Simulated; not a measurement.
Crystal: ThP.

```
Th P
1.0
     0.00000    2.91200    2.91200
     2.91200    0.00000    2.91200
     2.91200    2.91200    0.00000
Th P
1 1
Direct
  0.50000 0.50000 0.50000
  0.00000 0.00000 0.00000
```

* Program: an electronic-structure code
* Task: single point
* Functional: PBE
* Potentials or basis: all-electron LAPW, scalar-relativistic
* Cutoff: 164 eV (chosen from the basis error)
* Basis error allowed: 0.001 eV/atom
* k mesh: 8 × 8 × 8
* Occupations: fermi-dirac, width 0.05 eV
* Spin: no spin polarisation

On this cell: pressure 2.1 GPa; largest force zero by symmetry; band gap on the k mesh none (metal or under the smearing width).

The same run follows on a disturbed copy (atoms moved at random, drawn with an rms of 0.05 Å):

```xyz
2
Lattice="0.0000 2.9120 2.9120 2.9120 0.0000 2.9120 2.9120 2.9120 0.0000" Properties=species:S:1:pos:R:3 pbc="T T T"
Th    2.9526    2.8918    2.9385
P     0.0550    0.0338    0.0083
```

Q: What does the disturbed cell give?

A: The energy (extrapolated to zero smearing) moves by +7.1 meV/atom; pressure 2.2 GPa; largest force 0.480 eV/Å; band gap on the k mesh none (metal or under the smearing width).

Forces on the atoms (eV/Å):
```
Th   0.117  0.441 -0.148
P   -0.117 -0.441  0.148
```

Stress tensor (GPa, compression positive):
```
 2.11 -0.03  0.01
-0.03  2.38  0.04
 0.01  0.04  2.12
```

Caveats: spin-orbit coupling is left out, which moves the levels of the heavy elements.

Timing: of two timed runs behind this (PBE single point; inputs of 2 atoms), the shorter took 4.1 s of wall time and the longer 47 s, on 2 threads of Arm Neoverse V2. Launch command: `dft run input.yaml --threads 2 --pin off --max-ram 6144MiB --backend cpu --events-out ev --progress --plain --runs-dir out`. The hosts were shared with other jobs. The program was a development build.
